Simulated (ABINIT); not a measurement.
# TaC (Fm-3m) in ABINIT: a series of runs, part 2 of 2

ABINIT 10.8.3 (patched build). The steps go on from the part before.

**4. Projected density of states, PBE+U**

Contents of run.abi:

```
# Datasets: ground state, then fixed potential
ndtset 2

# Pseudopotentials
pp_dirpath "./"
pseudos "Ta.GGA_PBE-JTH.xml, C.GGA_PBE-JTH.xml"

# Structure
acell 3*1.0 Angstrom
rprim
     0.0000000000     2.2230000000     2.2230000000
     2.2230000000     0.0000000000     2.2230000000
     2.2230000000     2.2230000000     0.0000000000
ntypat 2
znucl 73 6
natom 2
typat 1 2
xcart
     0.0000000000     0.0000000000     0.0000000000
     2.2230000000     2.2230000000     2.2230000000 Angstrom

# Plane-wave basis
ecut 517.016339 eV
pawecutdg 38.0
pawxcdev 0

# Exchange and correlation
ixc 11

# Bands and occupations
occopt 3
tsmear 0.00183747

# DFT+U
usepawu 1
lpawu 2 -1
upawu 8.0 0.0 eV
jpawu 0.0 0.0 eV

# SCF cycle
nstep 100

# Output
iomode 3
prtwf 0
prteig 0
prtebands 0
enunit 2
prtden1 1
prtvha1 1
prtvclmb1 1
prtpot1 1

# Dataset 1
kptopt1 1
ngkpt1 10 10 10
nshiftk1 1
shiftk1 0.0 0.0 0.0
nband1 13
tolvrs1 1.0e-9

# Dataset 2: density of states
iscf2 -3
getden2 1
nband2 17
nbdbuf2 4
tolwfr2 1.0e-10
kptopt2 1
ngkpt2 14 14 14
nshiftk2 1
shiftk2 0.0 0.0 0.0
prtdos2 3
dosdeltae2 0.02 eV
natsph 2
iatsph 1 2
```

Potentials or basis: JTH PAW PBE v2.0.

Run with:

```sh
$ abinit run.abi > log 2>&1
```

run.abo:

```text
.Version 10.8.3 of ABINIT
 DATASET    1 : space group Fm -3 m (#225); Bravais cF (face-center cubic)
================================================================================
 Values of the parameters that define the memory need for DATASET  1.
     intxc =       0    ionmov =       0      iscf =      17    lmnmax =      18
     lnmax =       6     mgfft =      24  mpssoang =       3    mqgrid =    3001
     natom =       2  nloc_mem =       2    nspden =       1   nspinor =       1
    nsppol =       1      nsym =      48    n1xccc =       1    ntypat =       2
    occopt =       3   xclevel =       2
       mpw =         600          nfft =       13824          nkpt =          47
 PAW method is used; the additional fine FFT grid is defined by:
   mgfftf=        36    nfftf =     46656
================================================================================
================================================================================

 DATASET    2 : space group Fm -3 m (#225); Bravais cF (face-center cubic)
================================================================================
 Values of the parameters that define the memory need for DATASET  2.
     intxc =       0    ionmov =       0      iscf =      -3    lmnmax =      18
     lnmax =       6     mgfft =      24  mpssoang =       3    mqgrid =    3001
     natom =       2  nloc_mem =       2    nspden =       1   nspinor =       1
    nsppol =       1      nsym =      48    n1xccc =       1    ntypat =       2
    occopt =       3   xclevel =       2
       mpw =         598          nfft =       13824          nkpt =         104
 PAW method is used; the additional fine FFT grid is defined by:
   mgfftf=        36    nfftf =     46656
================================================================================
[... 458 lines left out ...]
comment             : '"Double-counting" decomposition of free energy'
band_energy         : -1.17635595562382E+01
Ewald energy        : -5.72222969896770E+01
psp_core            :  9.31978355511556E+00
xc_dc               : -1.14943306193953E+01
PAW spherical_terms :  6.63203806803148E+00
internal            : -6.45283655421635E+01
'-kT*entropy'       : -2.57493077666925E-04
total_energy_dc     : -6.45286230352411E+01
total_energy_dc_eV  : -1.75591328533325E+03
...

--- !EnergyTermsWithPAWCore
iteration_state     : {dtset: 2, }
comment             : 'Components of total free energy, including PAW core contributions'
Total energy        : -1.56428314365476E+04
Total energy DC     : -1.56428310409404E+04
Total energy (eV)   : -4.25663128200671E+05
Total energy DC (eV): -4.25663117435651E+05
...

== END DATASET(S) ==============================================================
================================================================================

 -outvars: echo values of variables after computation  --------
            acell      1.8897261259E+00  1.8897261259E+00  1.8897261259E+00 Bohr
           etotal1    -6.4529001795E+01
           etotal2    -6.4529001795E+01
            fcart1    -0.0000000000E+00 -0.0000000000E+00 -0.0000000000E+00
                      -0.0000000000E+00 -0.0000000000E+00 -0.0000000000E+00
            rprim      0.0000000000E+00  2.2230000000E+00  2.2230000000E+00
                       2.2230000000E+00  0.0000000000E+00  2.2230000000E+00
                       2.2230000000E+00  2.2230000000E+00  0.0000000000E+00
           strten1    -1.0081206375E-03 -1.0081206375E-03 -1.0081206375E-03
                       0.0000000000E+00  0.0000000000E+00  0.0000000000E+00
           xangst      0.0000000000E+00  0.0000000000E+00  0.0000000000E+00
                       2.2230000000E+00  2.2230000000E+00  2.2230000000E+00
             xred      0.0000000000E+00  0.0000000000E+00  0.0000000000E+00
                       5.0000000000E-01  5.0000000000E-01  5.0000000000E-01
 Calculation completed.
```

What came out:

```yaml
Free_energy: -1755.9236 eV
Pressure: 29.7 GPa
Band_gap_on_the_k_mesh: none (metal or under the smearing width)
Valence_electrons_inside_the_program's_atomic_spheres: Ta 10.52; C 2.56
```

Levels at points of the mesh, in eV from the Fermi level:
```tsv
k point	band 5	band 6	band 7	band 8	band 9	band 10	band 11	band 12	band 13
(0.00, 0.00, 0.00)	-15.80	-1.18	-1.18	-1.18	-1.12	-1.12	-1.12	0.88	0.88
(0.50, 0.00, 0.00)	-11.20	-9.52	-5.73	-5.73	3.26	3.26	3.84	4.23	10.07
(0.50, 0.50, 0.00)	-13.23	-5.65	-4.65	-2.58	-2.58	2.97	4.80	4.80	5.97
```

States per cell in windows of 1 eV (zero at the Fermi level; states under -8 eV left out):
```
from (eV)  total  Ta1 d  C2 p  Ta1 p  Ta1 s  C2 s  Ta1 f
     -8.0   0.74   0.12  0.15   0.02   0.07  0.02   0.01
     -7.0   0.67   0.11  0.15   0.04   0.04  0.02   0.01
     -6.0   2.12   0.53  0.52   0.13   0.01  0.01   0.01
     -5.0   1.40   0.40  0.37   0.05   0.01  0.01   0.02
     -4.0   0.56   0.13  0.17   0.02   0.00  0.00   0.01
     -3.0   0.22   0.05  0.07   0.01   0.00  0.00   0.01
     -2.0   0.35   0.12  0.07   0.01   0.00  0.00   0.01
     -1.0   0.52   0.24  0.07   0.01   0.01  0.00   0.01
      0.0   0.68   0.34  0.08   0.00   0.01  0.01   0.02
      1.0   0.82   0.45  0.08   0.00   0.01  0.01   0.02
      2.0   1.19   0.74  0.10   0.01   0.01  0.01   0.02
      3.0   1.76   1.20  0.14   0.01   0.03  0.01   0.02
      4.0   1.44   1.00  0.11   0.01   0.04  0.02   0.02
      5.0   0.79   0.40  0.08   0.02   0.04  0.04   0.02
      6.0   0.97   0.38  0.09   0.04   0.07  0.09   0.02
      7.0   1.19   0.43  0.11   0.07   0.04  0.12   0.03
```

Eigenvalues of the final occupation matrices:
| site | spin | trace | eigenvalues |
| --- | --- | --- | --- |
| atom 1 | 1 | 0.91 | 0.16 0.16 0.16 0.21 0.21 |

Caveat: the pressure on the cell as given is tens of GPa; U without spin polarisation on a metal has little footing; the U is typed as a test and isn't derived for this compound. The run has no spin-orbit coupling, so splittings on Ta are missing.

**5. The runs side by side**

```tsv
U	gap on the mesh (eV)	pressure (GPa)
Ta d U = 4 eV	none	17.7
Ta d U = 6 eV	none	23.6
Ta d U = 8 eV	none	29.7
```

Alike in all rows: task projected density of states; level PBE+U; potentials or basis JTH PAW PBE v2.0; no spin polarisation; cell as given; k mesh 10 × 10 × 10; cutoff (eV) 517; smearing fermi-dirac 0.05 eV.

Every run on the cell as given and a fine mesh finds a metal.

Caveats: U without spin polarisation on a metal has little footing; the U is typed as a test and isn't derived for this compound; the pressure on the cell as given is tens of GPa (some runs).

Total energies depend on the potentials used, so only differences within one code and one set of settings carry meaning.
